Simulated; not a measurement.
CuI, DFT, PBEsol, PAW with the program's default frozen-core files, scalar-relativistic, run on 1 thread of Intel(R) Xeon(R) Platinum 8488C (Sapphire Rapids) on a shared host.

The cell comes from COD entry 9008867, which wasn't checked; take it as a given geometry. The listed cell was then made from it by scaling, straining or moving an atom.

Command: `dft run input.yaml --threads 1 --pin off --max-ram 6144MiB --backend cpu --events-out ev --progress --plain --runs-dir out`

```yaml
crystal:
  lattice:
    - [4.3100002207, 0.0, 0.0]
    - [-2.1550001104, 3.7325696814, 0.0]
    - [0.0, 0.0, 7.1609]
  atoms:
    - { symbol: Cu, position: [0.3333333333, 0.6666666667, 0.0] }
    - { symbol: Cu, position: [0.6666666667, 0.3333333333, 0.5] }
    - { symbol: I, position: [0.3333333333, 0.6666666667, 0.385] }
    - { symbol: I, position: [0.6666666667, 0.3333333333, 0.885] }
kpoints:
  mp_grid: { grid: [11, 11, 6] }
scf:
  occupations: { method: fermi_dirac, width: 0.03 }
hamiltonian:
  xc: pbesol
  pseudopotentials: { kind: paw }
output:
  forces: true
  stress: true
  eigenvalues: true
  efg: { contact_densities: true }
```

(1) How large is the problem that the program sets up?

(2) Estimate the wall time and the peak memory.

(3) And the same cell and mesh by crystal-made all-electron datasets, asked for forces, stress, eigenvalues, efg, on the same hardware?

Answers

(1) 64 irreducible k-points, 2237 plane waves at Γ, 44 bands.

(2) 25 s of wall time for 8 SCF iterations, with a peak of 0.56 GiB. Times on shared machines scatter by tens of per cent.

(3) 59 s, peak memory 0.97 GiB.
